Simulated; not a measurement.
# SrGaGeH (database structure): how the settings move a single-point run

How sensitive is a single-point run of SrGaGeH (database structure) to its settings? A reference run comes first, then four runs with altered input.

Computed with an electronic-structure code (reference: DFT r2SCAN, plane waves, PAW, scalar-relativistic, no spin polarisation, unless a step's input says otherwise).

## (1) The structure to begin with

Symmetry: P3m1, No. 156, trigonal system. Conventional cell: a = 4.243 Å, b = 4.243 Å, c = 4.994 Å, α = 90.00°, β = 90.00°, γ = 120.00°. Sr (site symmetry 3m) has 3 H at 2.49 Å as nearest neighbours. Around H (site symmetry 3m) lie 1 Ga at 1.73 Å and 3 Sr at 2.49 Å. Ge (site symmetry 3m) has 3 Ga at 2.52 Å as nearest neighbours. Around Ga (site symmetry 3m) lie 1 H at 1.73 Å.

Structure file:

```
Sr H Ge Ga
1.0
     4.24337    0.00000    0.00000
    -2.12168    3.67487    0.00000
     0.00000    0.00000    4.99413
Sr H Ge Ga
1 1 1 1
Direct
  0.00000 0.00000 0.00000
  0.66670 0.33330 0.90560
  0.33330 0.66670 0.44020
  0.66670 0.33330 0.55850
```

## (2) Baseline

Contents of input.yaml:

```yaml
crystal:
  lattice:
    - [4.24337, 0.0, 0.0]
    - [-2.121685, 3.674871, 0.0]
    - [0.0, 0.0, 4.994134]
  atoms:
    - { symbol: Sr, position: [0.0, 0.0, 0.0] }
    - { symbol: H, position: [0.6667, 0.3333, 0.9056] }
    - { symbol: Ge, position: [0.3333, 0.6667, 0.4402] }
    - { symbol: Ga, position: [0.6667, 0.3333, 0.5585] }
  symmetry: { tolerance: 0.0003 }
kpoints:
  mp_grid: { grid: [5, 5, 4], shift: [0, 0, 0] }
magnetization:
  spin_polarized: false
scf:
  occupations: { method: fermi_dirac }
hamiltonian:
  pseudopotentials: { kind: paw }
  xc: r2scan
basis:
  ecutwfc: 500
output:
  forces: true
  stress: true
  eigenvalues: true
  write_density: true
  write_potential: true
  elf: true
  volumetric_format: npy
```

Launch:

```sh
$ dft run input.yaml --threads 1 --pin off --max-ram 2560MiB --backend cpu --events-out ev --progress --plain --runs-dir out
```

## (3) Variant: occupations.method gaussian, occupations.width 0.005, mixing.algorithm anderson, mixing.beta 0.05, mixing.ndim 8

Changes to input.yaml since step 2:

```diff
@@ -16,3 +16,4 @@
 scf:
-  occupations: { method: fermi_dirac }
+  occupations: { method: gaussian, width: 0.005 }
+  mixing: { algorithm: anderson, beta: 0.05, ndim: 8 }
 hamiltonian:
@@ -26,5 +27 @@
   eigenvalues: true
-  write_density: true
-  write_potential: true
-  elf: true
-  volumetric_format: npy
```

## (4) Changing settings: occupations.method tetrahedron, ecutwfc 450 eV

Changes to input.yaml since step 2:

```diff
@@ -16,3 +16,3 @@
 scf:
-  occupations: { method: fermi_dirac }
+  occupations: { method: tetrahedron }
 hamiltonian:
@@ -21,3 +21,3 @@
 basis:
-  ecutwfc: 500
+  ecutwfc: "450 eV"
 output:
@@ -26,5 +26 @@
   eigenvalues: true
-  write_density: true
-  write_potential: true
-  elf: true
-  volumetric_format: npy
```

## (5) Variant: xc revpbe, ecutwfc 200 eV

Changes to input.yaml since step 2:

```diff
@@ -19,5 +19,5 @@
   pseudopotentials: { kind: paw }
-  xc: r2scan
+  xc: revpbe
 basis:
-  ecutwfc: 500
+  ecutwfc: "200 eV"
 output:
@@ -26,5 +26 @@
   eigenvalues: true
-  write_density: true
-  write_potential: true
-  elf: true
-  volumetric_format: npy
```

## (6) Changing settings: lower_state_search standard

Changes to input.yaml since step 2:

```diff
@@ -17,2 +17,3 @@
   occupations: { method: fermi_dirac }
+  lower_state_search: standard
 hamiltonian:
```

What does the calculation give? Wanted: for each run, ending; energy change; pressure; gap; force.

**Answer**, as computed:

```tsv
run	ending	energy change	pressure (GPa)	gap (eV)	force (eV/Å)	cycles	time
reference	converged	0	-1.0	0.82	0.05	8	6.1 s
1: occupations.method gaussian, occupations.width 0.005, mixing.algorithm anderson, mixing.beta 0.05, mixing.ndim 8	converged	-0.1 meV/atom (σ→0)	-1.0	0.82	0.05	13	7.3 s
2: occupations.method tetrahedron, ecutwfc 450 eV	converged	+1.0 meV/atom (σ→0)	-1.0	0.82	0.05	7	4.7 s
3: xc revpbe, ecutwfc 200 eV	converged	not comparable	0.8	0.18	0.36	8	1.1 s
4: lower_state_search standard	converged	0.0 meV/atom	-1.0	0.82	0.05	8	6.8 s
```

Times don't compare one to one where runs were asked for different outputs or read a saved state (see the inputs); cycles may leave out searches for a lower state.

Residual by cycle in the longest SCF loop of each run; runs are numbered as in the table. The quantity is the density residual dr2, in eV.

```tsv
cycle	reference	run 1	run 2	run 3	run 4
1	0.0333	0.0334	0.034	0.629	0.0333
2	0.00603	0.031	0.00569	0.154	0.00603
3	0.0022	0.0247	0.0021	0.0554	0.0022
4	5.5e-5	0.00337	7.7e-5	0.00114	5.5e-5
5	1.6e-5	0.00202	1.4e-5	9.2e-5	1.6e-5
6	2.4e-6	3.4e-4	1.4e-6	5.4e-6	2.4e-6
8	1.9e-9	6.5e-5	-	1.5e-8	1.9e-9
9	-	1.8e-5	-	-	-
10	-	7.2e-6	-	-	-
11	-	1.1e-6	-	-	-
12	-	9.3e-7	-	-	-
13	-	5.5e-8	-	-	-
```

What this shows: Runs 2 and 3 ran under the cutoff that the potentials recommend, as the log warns, so basis error is mixed into their values.

The gaps are Kohn-Sham values of a semilocal functional, not quasiparticle or optical gaps. Such gaps usually fall short of the measured ones.

Time and hardware: 5 timed runs behind this (inputs of 4 atoms) needed 1.1 to 7.3 s of wall time each (median 6.1 s), on one thread of Intel Xeon Platinum 8559C (Emerald Rapids). The hosts were shared with other jobs. The program was a development build.
